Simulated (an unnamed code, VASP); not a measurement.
Given: the input of a run of VASP 6.6.1 on InAs.

File INCAR:

```
SYSTEM = InAs
  ALGO = Fast
  EDIFF = 1E-6
  ENCUT = 520
  GGA = PE
  ISIF = 2
  ISMEAR = 0
  LASPH = .TRUE.
  LCHARG = .FALSE.
  LREAL = .FALSE.
  LWAVE = .FALSE.
  NELM = 60
  PREC = Accurate
  SIGMA = 0.028999999999999998
```

The input KPOINTS:

```
k-points
0
G
  7 7 4
  0 0 0
```

Contents of POSCAR:

```
InAs
1.0
    4.3113997005      0.0000000000      0.0000000000
   -2.1556998503      3.7337816665      0.0000000000
    0.0000000000      0.0000000000      7.0887855800
In As
2 2
Direct
    0.3333333333      0.6666666667      0.0005881400
    0.6666666667      0.3333333333      0.5005881400
    0.3333333333      0.6666666667      0.3749118600
    0.6666666667      0.3333333333      0.8749118600
```

Potentials or basis: VASP PAW PBE potentials, release 64 (In_d, As).

Command:

```sh
$ cat potpaw_PBE.64/In_d/POTCAR potpaw_PBE.64/As/POTCAR > POTCAR
$ mpirun -np 1 vasp_std > vasp.out
```

Task: Translate it to the unnamed code. Potentials there: unnamed-code PAW.

Result: As run (the cutoff follows the program's own potentials):

File input.yaml:

```yaml
crystal:
  lattice:
    - [4.3113997005, 0.0, 0.0]
    - [-2.1556998503, 3.7337816665, 0.0]
    - [0.0, 0.0, 7.08878558]
  atoms:
    - { symbol: In, position: [0.3333333333, 0.6666666667, 0.00058814] }
    - { symbol: In, position: [0.6666666667, 0.3333333333, 0.50058814] }
    - { symbol: As, position: [0.3333333333, 0.6666666667, 0.37491186] }
    - { symbol: As, position: [0.6666666667, 0.3333333333, 0.87491186] }
hamiltonian:
  xc: pbe
  pseudopotentials: { kind: paw }
kpoints:
  mp_grid: { grid: [7, 7, 4] }
scf:
  occupations: { method: gaussian, width: 0.029 }
output:
  forces: true
  stress: true
  eigenvalues: true
```

Potentials or basis: unnamed-code PAW.

Launch:

```console
$ dft run input.yaml --threads 2 --pin off --max-ram 5632MiB --backend cpu --events-out ev --progress --plain --runs-dir out
```

Both were run:

|  | VASP | unnamed code | unnamed code less VASP |
| --- | --- | --- | --- |
| gap on the k mesh at the Fermi level (eV) | none | none | - |
| pressure (GPa) | 2.0 | 2.0 | -0.08 |
| rms of the force components (eV/Å) | 0.006 | 0.006 | 0.0000 |

Atom by atom the forces differ by 0.000 eV/Å (rms over components). A gap of «none» marks a metal or a gap that the smearing closes. The functional is the same, so the differences come from potentials, cutoffs and numerics. The two sets of potentials don't hold the same shells in valence.

Caveats: this crystal is a semiconductor, whose small gap the functional closes, so the metal is an error of the method.

How long it took:

- unnamed code: 8 s of wall time on 2 threads of an Intel Xeon at 2.5 GHz (Skylake/Cascade Lake), started by `dft run input.yaml --threads 2 --pin off --max-ram 5632MiB --backend cpu --events-out ev --progress --plain --runs-dir out`.

Each time is that of a single run on a host shared with other jobs, which can slow it. A time includes anything else that the run computed. The unnamed code was a development build. These times show the scale of the cost.
